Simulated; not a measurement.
# ZrSnTe (P4/nmm): settings compared

Aim: see how the results for ZrSnTe move with the level of theory and the settings. Levels: LDA, r2SCAN. Tasks: relaxation of cell and atoms.

All numbers are computed with an electronic-structure code; they aren't measurements. Logs are shortened: lines on timing, memory, paths and dates and some standing lists are left out, and cuts for length are marked.

### 1 The structure

It takes space group P4/nmm (No. 129, tetragonal). Conventional cell: a = 4.097 Å, b = 4.097 Å, c = 8.786 Å, α = 90.00°, β = 90.00°, γ = 90.00°. Around Te (site symmetry 4mm) lie 5 Zr at 3.07 to 3.13 Å. Around Sn (site symmetry -4m2) lie 4 Sn at 2.90 Å and 4 Zr at 3.09 Å. Zr (site symmetry 4mm) has 5 Te at 3.07 to 3.13 Å and 4 Sn at 3.09 Å as nearest neighbours.

The cell comes from a database or a generator and needn't be the stable form of this composition.

### 2 Relaxation of cell and atoms, LDA

input.yaml

```yaml
crystal:
  lattice:
    - [4.09707926, 0.0, 0.0]
    - [0.0, 4.09707926, 0.0]
    - [0.0, 0.0, 8.78583658]
  atoms:
    - { symbol: Te, position: [0.0, 0.5, 0.38058654] }
    - { symbol: Te, position: [0.5, 0.0, 0.61941346] }
    - { symbol: Sn, position: [0.5, 0.5, 0.0] }
    - { symbol: Sn, position: [0.0, 0.0, 0.0] }
    - { symbol: Zr, position: [0.0, 0.5, 0.73643463] }
    - { symbol: Zr, position: [0.5, 0.0, 0.26356537] }
hamiltonian:
  xc: lda
  pseudopotentials: { kind: paw }
kpoints:
  mp_grid: { grid: [7, 7, 3] }
scf:
  occupations: { method: fermi_dirac, width: 0.05 }
output:
  forces: true
  stress: true
  eigenvalues: true
relax:
  f_tol: 0.01
  max_steps: 40
  cell: { stress_tol: 0.05 }
```

Potentials or basis: built-in PAW.

Launch:

```
$ dft run input.yaml --threads 2 --pin off --max-ram 5632MiB --backend cpu --events-out ev --progress --plain --runs-dir out
```

Output:

```text
Warning: RAYON_NUM_THREADS=2 ignored (pool sized by the plan → 2); use --threads N
Engine: dft, aarch64-unknown-linux-gnu
Pseudopotentials: kind: paw
Pseudopotential: Te, paw, valence charge 16, recommended cutoff 420 eV (normal), Te.paw
Pseudopotential: Sn, paw, valence charge 14, recommended cutoff 420 eV (normal), Sn.paw
Pseudopotential: Zr, paw, valence charge 12, recommended cutoff 420 eV (normal), Zr.paw
Functional definition: SPW92
  exchange = slater_x
  correlation = pw_c
Crystal: 6 atoms, lattice volume = 147.480 Å³
Basis set: ecut = 420 eV, 2901 PW (Γ)
Bands: 51, of which v1, the nominal top of the filled ones, is band 42 counted from 1 (41 counted from 0)
Symmetry: 16 space group operations
Space group: P4/nmm (ITA 129), of the structure as read, at distance tolerance 5.3e-5 Å
k-points: 20 of 147
Non-local potential: Te, projectors of the file, l = 0: 2, l = 1: 2, l = 2: 2, l = 3: 2
Non-local potential: Sn, projectors of the file, l = 0: 2, l = 1: 2, l = 2: 2, l = 3: 2
Non-local potential: Zr, projectors of the file, l = 0: 3, l = 1: 2, l = 2: 2, l = 3: 2
PAW form: soft (Blöchl's): semilocal exchange-correlation on the pseudo side does not see the compensation charge
PAW frozen core: Te, regenerated for the run's functional, and the local potential with it (the file was generated under x = pbe(κ = 0.804, μ = 0.2195149727645171), c = pbe(β = 0.06672455060314922))
PAW frozen core: Sn, regenerated for the run's functional, and the local potential with it (the file was generated under x = pbe(κ = 0.804, μ = 0.2195149727645171), c = pbe(β = 0.06672455060314922))
PAW frozen core: Zr, regenerated for the run's functional, and the local potential with it (the file was generated under x = pbe(κ = 0.804, μ = 0.2195149727645171), c = pbe(β = 0.06672455060314922))
PAW one-centre angular grid: Te, 590 points (default); XC on 64 Gauss nodes
PAW one-centre angular grid: Sn, 590 points (default); XC on 64 Gauss nodes
PAW one-centre angular grid: Zr, 590 points (default); XC on 64 Gauss nodes
Initial density: superposition of atomic densities (neutral atoms: chi_scale 0, normalization atom), corrected by the library's trained network
Initial wavefunctions: pseudopotential atomic-orbital guess
Functional: x = slater, c = lda
SCF iter   1: F=—  HF=-33572.961763 eV  |F-HF|=—  |Δ(HF+E_count)|=         —  Δρ=6.67e-3  dr2=3.55e-2  ethr=1.77e-3  ⟨swp⟩=7.7  Hψ=4188  notcnv=0
preconditioner: auto → Kerker (q_TF=auto, 2.484 Å⁻¹)  [metal: Δε(μ)=0.076 eV  Ē_g=6.717 eV  σ=0.050 eV  W_gap=0.35  n_scr=38 (ndim 8)  ℏωp=16.2 eV  f_vac=0.000  D(μ)=1.12/eV (n_scr^D=2)]
SCF iter   2: F=—  HF=-33572.953679 eV  |F-HF|=—  |Δ(HF+E_count)|=   8.08e-3  Δρ=3.41e-3  dr2=1.17e-2  ethr=4.23e-5  ⟨swp⟩=2.0  Hψ=1669  notcnv=0  defer=3
SCF iter   3: F=—  HF=-33572.951690 eV  |F-HF|=—  |Δ(HF+E_count)|=   1.99e-3  Δρ=6.84e-4  dr2=1.38e-3  ethr=1.40e-5  ⟨swp⟩=2.4  Hψ=1642  notcnv=0  defer=3
SCF iter   4: F=—  HF=-33572.951476 eV  |F-HF|=—  |Δ(HF+E_count)|=   2.14e-4  Δρ=1.61e-4  dr2=1.28e-4  ethr=1.64e-6  ⟨swp⟩=2.0  Hψ=1162  notcnv=0  defer=3
SCF iter   5: F=—  HF=-33572.951451 eV  |F-HF|=—  |Δ(HF+E_count)|=   2.42e-5  Δρ=4.38e-5  dr2=1.51e-5  ethr=1.53e-7  ⟨swp⟩=2.0  Hψ=1198  notcnv=0  defer=3
SCF iter   6: F=—  HF=-33572.951450 eV  |F-HF|=—  |Δ(HF+E_count)|=   1.03e-6  Δρ=2.11e-5  dr2=2.85e-6  ethr=1.80e-8  ⟨swp⟩=2.6  Hψ=1617  notcnv=0  defer=3
SCF iter   7: F=—  HF=-33572.951450 eV  |F-HF|=—  |Δ(HF+E_count)|=   6.07e-7  Δρ=5.69e-6  dr2=2.29e-7  ethr=3.39e-9  ⟨swp⟩=2.0  Hψ=1222  notcnv=0  defer=3
SCF iter   8: F=-33572.951450 eV  HF=-33572.951450 eV  |F-HF|=3.00e-9  |Δ(HF+E_count)|=   2.94e-8  Δρ=1.61e-6  dr2=6.24e-9  ethr=1.19e-10  ⟨swp⟩=8.9  Hψ=3863  notcnv=0
SCF 1 converged in 8 iterations: F = -33572.951450 eV  dr2 = 6.24e-9
relax step   1: F+E_penalty+E_count = -33572.95144964 eV  Δ(F+E_penalty+E_count) = +0.000e0 eV  max|allowed force component| = 2.730e-2 eV/Å  Δτ_max = 0.0000 Å  P = -5.237 GPa  Ω = 147.480 Å³  (8 SCF iters, dr2 threshold 1.00e-7 eV, accepted)
Crystal: 6 atoms, lattice volume = 128.474 Å³
Basis set: ecut = 420 eV, 2541 PW (Γ)
Initial density: handed on by an earlier stage of this run
Initial wavefunctions: those handed on with the density
[... 55 lines left out ...]
SCF iter   3: F=—  HF=-33573.102927 eV  |F-HF|=—  |Δ(HF+E_count)|=   6.80e-8  Δρ=7.33e-6  dr2=4.60e-8  ethr=3.32e-10  ⟨swp⟩=2.2  Hψ=1624  notcnv=0
SCF iter   4: F=—  HF=-33573.102927 eV  |F-HF|=—  |Δ(HF+E_count)|=   2.14e-9  Δρ=1.16e-6  dr2=8.72e-9  ethr=5.47e-11  ⟨swp⟩=1.4  Hψ=1032  notcnv=0
SCF iter   5: F=—  HF=-33573.102927 eV  |F-HF|=—  |Δ(HF+E_count)|=   1.37e-9  Δρ=4.46e-7  dr2=1.71e-9  ethr=1.04e-11  ⟨swp⟩=1.9  Hψ=1107  notcnv=0
SCF iter   6: F=-33573.102927 eV  HF=-33573.102927 eV  |F-HF|=3.64e-11  |Δ(HF+E_count)|=  2.55e-10  Δρ=1.20e-7  dr2=4.52e-11  ethr=1.00e-12  ⟨swp⟩=5.1  Hψ=4293  notcnv=0
SCF 6 converged in 6 iterations: F = -33573.102927 eV  dr2 = 4.52e-11
relax step   6: F+E_penalty+E_count = -33573.10292735 eV  Δ(F+E_penalty+E_count) = +2.021e-3 eV  max|allowed force component| = 5.867e-3 eV/Å  Δτ_max = 0.0000 Å  P = +0.000 GPa  Ω = 138.749 Å³  stress off target by 8.73e-3 GPa  SCF on the basis re-selected at this cell (its energy is not comparable with the rows above)  (6 SCF iters)
basis re-selected at this cell: Δ(F+E_penalty+E_count) = +2.021e-3 eV, ΔP = -0.001 GPa vs the last step (what re-selecting the basis moved, of the pressure what is left beyond the Pulay correction that the steps carried, after the strain that the cell walked since its last selection, with what the two solves' SCF thresholds leave and, on support functions, any second-order correction that the steps lacked; it is no measure of the basis error at this ecutwfc). The dense FFT grid was sized anew with the basis: this SCF ran on 27×27×60 points, the steps before it on 30×30×60, so part of this shift can come from that change (see relax.cell in the input reference). This SCF's stress stands 8.73e-3 GPa from its target on what of the cell is left free (relax.cell.stress_tol is 5.00e-2 GPa) and its largest allowed force component is 5.87e-3 eV/Å (relax.f_tol is 1.00e-2 eV/Å): within both
SCF converged after 6 iterations
Free energy (F): -33573.102927 eV
Harris-Foulkes:  -33573.102927 eV  (|F-HF|=3.64e-11)
Internal energy: -33573.093817 eV  (E = F + TS)
E sigma→0 (E₀):  -33573.098372 eV
Entropy (-TS):   -0.009110 eV (-1.518 meV/atom)
Fermi energy:    14.117883 eV
--- Per-component energies (eV) ---
  E_band       = -660.891292
  E_kinetic    = 1417.307095
  E_local      = -4627.746752  (includes V_loc(G=0)·N_el)
  E_nonlocal   = -494.976820
  E_hartree    = 2746.191406
  E_xc         = -1332.171414
  E_vxc        = -795.763887  (∫ρ·V_xc dr)
  E_paw        = -22714.144898  (= ΣΔE_a)
  E_vpaw       = -1652.093078  (= ΣTr[D̂ρ^β])
  E_aug_tail   = -0.000319  (compensation charges beyond the density's cutoff)
  E_ewald      = -8570.500035
  E_core_change = 2.947921  (= ΣΔE_core)
  E_smearing   = -0.009110  (= −TS)
  E_closure    = -0.000000  (closes the sum)
  Σ components = -33573.102927   (vs F -33573.102927, Δ=0.00e0)
--- Forces (eV/Å), atoms counted from 1 ---
  atom   1  Te    -0.00000000    -0.00000000     0.00586654
  atom   2  Te     0.00000000     0.00000000    -0.00586654
  atom   3  Sn     0.00000000    -0.00000000    -0.00000000
  atom   4  Sn     0.00000000     0.00000000     0.00000000
  atom   5  Zr     0.00000000     0.00000000    -0.00012672
  atom   6  Zr    -0.00000000    -0.00000000     0.00012672
  max |Σ_I F_I| component: 2.60e-18 eV/Å
--- Stress (GPa, compression-positive) ---
       -0.004058      -0.000000       0.000000
       -0.000000      -0.004058      -0.000000
        0.000000      -0.000000       0.008727
  P = ⅓ Tr σ = 0.0002 GPa (0.002 kbar)
--- Band table (eV; the first three rows and the last of 20) ---
  k-point 0: bands = ["-35.4126", "-35.4122", "-23.1509", "-23.1383", "-23.1358", "-23.1287", "-23.1263", "-23.1263", "-23.1230", "-23.1143", "-23.1136", "-23.1136", "-13.5148", "-13.5148", "-13.5142", "-13.5142", "-13.4829", "-13.4607", "-7.8907", "-7.6383", "-7.4703", "-7.3826", "-7.3826", "-7.1604", "-7.1604", "-7.1375", "-7.0819", "-6.9024", "0.6802", "2.5046", "3.0518", "9.2882", "9.4501", "10.6887", "10.6887", "10.6930", "11.4837", "11.4837", "12.1192", "12.9994", "12.9994", "13.7127", "14.1948", "14.2489", "14.7366", "14.8190", "15.0039", "15.0039", "16.7767", "17.4326", "17.4326"]
  k-point 1: bands = ["-35.4125", "-35.4123", "-23.1509", "-23.1382", "-23.1358", "-23.1287", "-23.1263", "-23.1263", "-23.1230", "-23.1143", "-23.1136", "-23.1136", "-13.5164", "-13.5164", "-13.5126", "-13.5126", "-13.4798", "-13.4638", "-7.8907", "-7.6384", "-7.4703", "-7.3826", "-7.3826", "-7.1604", "-7.1604", "-7.1375", "-7.0819", "-6.9024", "0.7541", "2.1543", "3.3713", "8.5011", "10.7060", "10.7060", "10.7346", "10.8175", "11.4263", "11.4263", "11.9602", "12.5973", "13.0333", "13.0333", "14.5247", "14.5258", "14.7357", "14.8197", "15.2220", "15.2220", "16.5688", "17.0251", "17.0251"]
  k-point 2: bands = ["-35.4120", "-35.4117", "-23.1511", "-23.1401", "-23.1350", "-23.1285", "-23.1257", "-23.1249", "-23.1224", "-23.1150", "-23.1138", "-23.1138", "-13.5281", "-13.5279", "-13.5127", "-13.5122", "-13.4803", "-13.4606", "-7.8473", "-7.6103", "-7.4479", "-7.3729", "-7.3717", "-7.1730", "-7.1716", "-7.1584", "-7.0980", "-6.9580", "0.8380", "2.5597", "3.2174", "8.9040", "9.2969", "9.4247", "10.7179", "10.8580", "11.5489", "11.6329", "12.3284", "12.5048", "12.9639", "13.6864", "14.4252", "14.5328", "14.6864", "14.9659", "15.0281", "15.8318", "16.9808", "17.1868", "17.4586"]
  k-point 19: bands = ["-35.4075", "-35.4074", "-23.1469", "-23.1463", "-23.1290", "-23.1279", "-23.1262", "-23.1260", "-23.1166", "-23.1160", "-23.1133", "-23.1131", "-13.5697", "-13.5691", "-13.5661", "-13.5655", "-13.4585", "-13.4578", "-7.6432", "-7.6044", "-7.4115", "-7.4009", "-7.3583", "-7.3331", "-7.1516", "-7.1403", "-7.0815", "-7.0529", "2.3453", "2.4645", "6.1713", "6.9278", "8.1760", "8.4288", "8.8635", "9.2713", "10.5766", "10.9820", "11.0572", "11.2470", "11.8980", "12.0022", "15.5415", "15.6088", "15.8598", "15.9856", "16.0397", "16.3935", "16.7276", "17.0060", "17.6808"]
--- Relaxed structure (5 steps of the walk, 4 accepted, 1 SCFs on fresh bases) ---
  F+E_penalty+E_count = -33573.10292735 eV   max|allowed force component| = 5.867e-3 eV/Å   (the final SCF, on the basis selected at the relaxed cell)
  cell:  # Å, volume = 138.7493 Å³
    - [4.012286789461204, 1.4934965849341004e-34, 6.534022366615332e-34]
    - [7.4674829246705015e-34, 4.012286789461204, 1.1201224387005753e-34]
    - [1.721432292481898e-33, 2.402006910653303e-34, 8.618801690572377]
  atoms:
    - { symbol: Te, position: [-3.2513482422240857e-34, 0.5, 0.381554789289776] }
    - { symbol: Te, position: [0.5, 5.345529420184391e-51, 0.6184452107102238] }
    - { symbol: Sn, position: [0.5, 0.5, 4.936136303530023e-20] }
    - { symbol: Sn, position: [3.3443799695618156e-34, -9.290588159948004e-56, 4.936136303530043e-20] }
    - { symbol: Zr, position: [-2.546183392587485e-35, 0.5, 0.7356285119515344] }
    - { symbol: Zr, position: [0.5, -5.345529420184391e-51, 0.2643714880484655] }
```

It took 43 s on 2 threads of Arm Neoverse V1, shared host; peak memory 0.5 GiB.

Results:

* Free energy: -33573.1029 eV
* Relaxed volume: 23.12 Å³/atom
* Relaxed cell: a = 4.012 Å, b = 4.012 Å, c = 8.619 Å, α = 90.00°, β = 90.00°, γ = 90.00°
* Space group after relaxing (to 0.05 Å): P4/nmm (No. 129)
* Energy gained by relaxing: 25.2 meV/atom
* Ionic steps: 5
* Pressure after relaxing: 0.0 GPa
* Largest force after relaxing: 0.006 eV/Å
* Band gap on the k mesh: 0.09 eV, indirect (least direct gap 0.38 eV)

Forces on the atoms (eV/Å):
```
Te   0.000  0.000  0.006
Te   0.000  0.000 -0.006
Sn   0.000  0.000  0.000
Sn   0.000  0.000  0.000
Zr   0.000  0.000  0.000
Zr   0.000  0.000  0.000
```

Step by step:
| step | energy change (eV) | largest force (eV/Å) | volume (Å³) |
| --- | --- | --- | --- |
| 1 | 0.0000 | 0.0273 | 147.48 |
| 2 | -0.1500 | 0.0375 | 139.88 |
| 3 | -0.1526 | 0.0714 | 138.56 |
| 4 | -0.1535 | 0.0059 | 138.75 |
| 5 | -0.1515 | 0.0059 | 138.75 |

Final structure:
```cif
data_structure
_symmetry_space_group_name_H-M 'P 1'
_symmetry_Int_Tables_number 1
_cell_length_a 4.0123
_cell_length_b 4.0123
_cell_length_c 8.6188
_cell_angle_alpha 90.000
_cell_angle_beta 90.000
_cell_angle_gamma 90.000
_cell_volume 138.75
loop_
_atom_site_label
_atom_site_type_symbol
_atom_site_fract_x
_atom_site_fract_y
_atom_site_fract_z
_atom_site_occupancy
Te1 Te 0.00000 0.50000 0.38155 1
Te2 Te 0.50000 0.00000 0.61845 1
Sn1 Sn 0.50000 0.50000 0.00000 1
Sn2 Sn 0.00000 0.00000 0.00000 1
Zr1 Zr 0.00000 0.50000 0.73563 1
Zr2 Zr 0.50000 0.00000 0.26437 1
```

Levels at points of the mesh, in eV from the valence-band top:
| k point | band 39 | band 40 | band 41 | band 42 | band 43 | band 44 | band 45 | band 46 |
| --- | --- | --- | --- | --- | --- | --- | --- | --- |
| (0.00, 0.00, 0.00) | -1.95 | -1.07 | -1.07 | -0.36 | 0.12 | 0.18 | 0.66 | 0.75 |

Caveat: odd divisions of the mesh miss points on the zone boundary, where band edges often lie, so the gap on the mesh can be too wide; the plane-wave basis is chosen anew once the cell has moved, so the energies of steps on either side of that aren't comparable; spin-orbit coupling is left out, which moves the levels of the heavy elements; the PAW data sets come from PBE, with cores solved anew for the run's functional, which leaves a small shift of forces and pressure. A k mesh can miss the band edges.

(Continued in part 2 of 2.)
